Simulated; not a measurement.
Input and command of a calculation (plane waves; scalar-relativistic PAW potentials unless the input names others):

```yaml
crystal:
  lattice:
    - [3.1459719265, 0.0, 0.0]
    - [-1.5729859633, 2.7244916079, 0.0]
    - [0.0, 0.0, 12.7091581476]
  atoms:
    - { symbol: W, position: [0.6666666667, 0.3333333333, 0.25] }
    - { symbol: W, position: [0.3333333333, 0.6666666667, 0.75] }
    - { symbol: S, position: [0.6666666667, 0.3333333333, 0.6266567455] }
    - { symbol: S, position: [0.3333333333, 0.6666666667, 0.3733432545] }
    - { symbol: S, position: [0.6666666667, 0.3333333333, 0.8733432545] }
    - { symbol: S, position: [0.3333333333, 0.6666666667, 0.1266567455] }
basis:
  ecutwfc: 420
kpoints:
  mp_grid: { grid: [12, 12, 2] }
hamiltonian:
  xc: pbesol
  hubbard: { sites: [{ species: W, l: d, u_eff: 20.0 }] }
scf:
  occupations: { method: gaussian, width: 0.02 }
  max_iter: 60
output:
  forces: true
  eigenvalues: true
  stress: true
```

```bash
dft run input.yaml --threads 1 --pin off --max-ram 2560MiB --backend cpu --events-out ev --progress --plain --runs-dir out
```

Abridged log:
```
W: projections on atomic orbitals take those of the free atom [Kr 4d10 4f14] 5s2 5p6 5d4 6s2, of charge +0.00 (hamiltonian.pseudopotentials.projection_atoms); the dataset's partial waves leave at most 6.5e-5 of an orbital's norm unspanned inside its sphere
S: projections on atomic orbitals take those of the free atom [Ne] 3s2 3p4, of charge +0.00 (hamiltonian.pseudopotentials.projection_atoms); the dataset's partial waves leave at most 1.6e-7 of an orbital's norm unspanned inside its sphere
Pseudopotentials: kind: paw
Pseudopotential: W, paw, valence charge 14, recommended cutoff 420 eV (normal)
Pseudopotential: S, paw, valence charge 6, recommended cutoff 420 eV (normal)
Functional definition: PBEsol
Crystal: 6 atoms, lattice volume = 108.932 Å³
Basis set: ecut = 420 eV, 2107 PW (Γ), exchange–correlation on 48×48×180 points (8 copies of the dense FFT grid, shifted against one another)
Bands: 32, of which v1, the nominal top of the filled ones, is band 26 counted from 1 (25 counted from 0)
Symmetry: 24 space group operations
Space group: P63/mmc (ITA 194), of the structure as read, at distance tolerance 4.8e-5 Å
k-points: 38 of 288
Initial density: superposition of atomic densities (chi_scale 0.1, normalization cell, long waves of neutral atoms under a Hubbard term (reshape's long-wave potential 0.04 eV rms, cloud 2.67 Å wide))
Initial wavefunctions: pseudopotential atomic-orbital guess
Functional: x = pbesol(κ = 0.804, μ = 0.12345679), c = pbesol(β = 0.046)
SCF iter   1: F=—  HF=-24008.630409 eV  |F-HF|=—  |Δ(HF+E_count)|=         —  Δρ=6.29e-2  dr2=5.34e0  ethr=3.10e-3  ⟨swp⟩=6.7  Hψ=5899  notcnv=0
SCF iter   2: F=—  HF=-24007.904836 eV  |F-HF|=—  |Δ(HF+E_count)|=   7.26e-1  Δρ=2.54e-2  dr2=9.35e-1  ethr=3.10e-3  ⟨swp⟩=3.4  Hψ=2867  notcnv=0  defer=71
SCF iter   3: F=—  HF=-24008.908000 eV  |F-HF|=—  |Δ(HF+E_count)|=    1.00e0  Δρ=1.91e-2  dr2=8.38e-1  ethr=1.80e-3  ⟨swp⟩=2.2  Hψ=2135  notcnv=0  defer=69
SCF iter   4: F=—  HF=-24009.730926 eV  |F-HF|=—  |Δ(HF+E_count)|=   8.23e-1  Δρ=2.04e-2  dr2=3.21e-1  ethr=1.61e-3  ⟨swp⟩=2.8  Hψ=1937  notcnv=0  defer=73
SCF iter   5: F=—  HF=-24011.760487 eV  |F-HF|=—  |Δ(HF+E_count)|=    2.03e0  Δρ=2.26e-2  dr2=6.38e-1  ethr=6.18e-4  ⟨swp⟩=2.8  Hψ=2242  notcnv=0  defer=72
SCF iter   6: F=—  HF=-24011.781695 eV  |F-HF|=—  |Δ(HF+E_count)|=   2.12e-2  Δρ=1.68e-2  dr2=1.72e-1  ethr=6.18e-4  ⟨swp⟩=3.1  Hψ=2338  notcnv=0  defer=72
SCF iter   7: F=—  HF=-24012.617031 eV  |F-HF|=—  |Δ(HF+E_count)|=   8.35e-1  Δρ=1.43e-2  dr2=1.40e-1  ethr=3.31e-4  ⟨swp⟩=2.7  Hψ=1893  notcnv=0  defer=72
SCF iter   8: F=—  HF=-24012.938971 eV  |F-HF|=—  |Δ(HF+E_count)|=   3.22e-1  Δρ=1.40e-2  dr2=1.36e-1  ethr=2.69e-4  ⟨swp⟩=1.9  Hψ=1636  notcnv=0  defer=71
   ...
SCF iter  20: F=—  HF=-24014.795702 eV  |F-HF|=—  |Δ(HF+E_count)|=   3.41e-1  Δρ=1.46e-2  dr2=5.52e-1  ethr=1.90e-4  ⟨swp⟩=4.1  Hψ=2335  notcnv=0  defer=74
SCF iter  21: F=—  HF=-24015.292180 eV  |F-HF|=—  |Δ(HF+E_count)|=   4.96e-1  Δρ=4.08e-3  dr2=3.55e-2  ethr=1.90e-4  ⟨swp⟩=4.9  Hψ=3513  notcnv=0  defer=74
SCF iter  22: F=—  HF=-24015.298913 eV  |F-HF|=—  |Δ(HF+E_count)|=   6.73e-3  Δρ=5.94e-3  dr2=1.00e-1  ethr=6.82e-5  ⟨swp⟩=4.5  Hψ=3515  notcnv=0  defer=71  recentre
SCF iter  23: F=—  HF=-24015.324229 eV  |F-HF|=—  |Δ(HF+E_count)|=   2.53e-2  Δρ=1.99e-3  dr2=1.01e-2  ethr=6.82e-5  ⟨swp⟩=4.2  Hψ=3464  notcnv=0  defer=69
SCF iter  24: F=—  HF=-24015.332471 eV  |F-HF|=—  |Δ(HF+E_count)|=   8.24e-3  Δρ=1.53e-4  dr2=5.69e-5  ethr=1.94e-5  ⟨swp⟩=3.7  Hψ=2619  notcnv=0  defer=68
SCF iter  25: F=—  HF=-24015.332512 eV  |F-HF|=—  |Δ(HF+E_count)|=   4.06e-5  Δρ=3.31e-5  dr2=1.30e-6  ethr=1.09e-7  ⟨swp⟩=2.9  Hψ=2419  notcnv=0  defer=68
SCF iter  26: F=—  HF=-24015.332513 eV  |F-HF|=—  |Δ(HF+E_count)|=   1.34e-6  Δρ=2.64e-5  dr2=2.09e-6  ethr=2.49e-9  ⟨swp⟩=2.9  Hψ=2527  notcnv=0  defer=68
SCF iter  27: F=-24015.332514 eV  HF=-24015.332514 eV  |F-HF|=8.84e-9  |Δ(HF+E_count)|=   9.78e-7  Δρ=3.72e-6  dr2=3.20e-8  ethr=1.92e-10  ⟨swp⟩=11.4  Hψ=7074  notcnv=0
SCF 1 converged in 27 iterations: F = -24015.332514 eV  dr2 = 3.20e-8
SCF converged after 27 iterations
Free energy (F): -24015.332514 eV
Harris-Foulkes:  -24015.332514 eV  (|F-HF|=8.84e-9)
Internal energy: -24015.332514 eV  (E = F + TS)
E sigma→0 (E₀):  -24015.332514 eV
Fermi energy:    11.927702 eV
--- Forces (eV/Å), atoms counted from 1 ---
  atom   1  W      0.00000000     0.00000000     0.00000000
  atom   2  W      0.00000000     0.00000000     0.00000000
  atom   3  S      0.00000000     0.00000000    -1.27766147
  atom   4  S      0.00000000     0.00000000     1.27766147
  atom   5  S      0.00000000     0.00000000     1.27766147
  atom   6  S      0.00000000     0.00000000    -1.27766147
--- Stress (GPa, compression-positive) ---
       40.203824       0.000000       0.000000
        0.000000      40.203824       0.000000
        0.000000       0.000000      12.549679
  P = ⅓ Tr σ = 30.9858 GPa (309.858 kbar)
Occupation matrices written to <dir>
```

Task: What is wrong with this input?

Result: The fault is an enormous or negative U (hamiltonian.hubbard: not typed → {"sites": [{"species": "W", "l": "d", "u_eff": 20.0}]}, the first being the value of the sound run). Setting it back cures it. The run converged all the same, with an energy at zero smearing 7.1 eV/atom above the reference's (the Hamiltonian itself differs), pressure 30.99 GPa, largest force 1.278 eV/Å, gap on the mesh 2.77 eV, so convergence alone doesn't show that an input is right. A reference run on usual settings, whose relaxation ended at this geometry, converged, and the end of its own relaxation has pressure 0.01 GPa, largest force 0.001 eV/Å, gap on the mesh 1.11 eV.

The run took 16 s on 1 thread of Intel(R) Xeon(R) Platinum 8488C (Sapphire Rapids), on a shared host, peak memory 0.56 GiB.